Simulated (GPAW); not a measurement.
The system is MgS3.

```
CELL_PARAMETERS angstrom
4.23063 0.00000 0.00000
0.00000 4.83045 0.00000
0.00000 0.00000 3.66443
ATOMIC_POSITIONS crystal
S 0.50000 0.50000 0.65472
S 0.00000 0.00000 0.34525
S 0.50000 0.00000 0.55686
Mg 0.00000 0.50000 0.10984
```

The cell comes from a database or a generator and needn't be the stable form of this composition.

Base run:

- Program: GPAW 26.7.0
- Functional: LDA
- Potentials or basis: the program's PAW data sets (release 1.2.1) made for this functional
- Cutoff: 600 eV
- Basis: pw
- k mesh: 5 × 5 × 6
- Occupations: fermi-dirac, width 0.05 eV
- Spin: no spin polarisation

Its results: band gap on the k mesh none (metal or under the smearing width); pressure -2.7 GPa; largest force 0.346 eV/Å.

The run is repeated on the same cell with these changes: functional from LDA to PBEsol; potentials or basis from the program's PAW data sets (release 1.2.1) made for this functional to PAW data sets generated in the run's folder for this functional. What comes out?

Band gap on the k mesh none (metal or under the smearing width); pressure -1.0 GPa; largest force 0.337 eV/Å.

Caveats: the cutoff is short for stress and forces, so pressures can be off by a GPa or more.

Wall-clock times with 4 atoms in the input: PBEsol single point, 32 s on one thread of Arm Neoverse V2; LDA single point, 42 s on one thread of Arm Neoverse V1. This isn't a like-for-like benchmark. The hosts were shared with other jobs, which can slow a run.
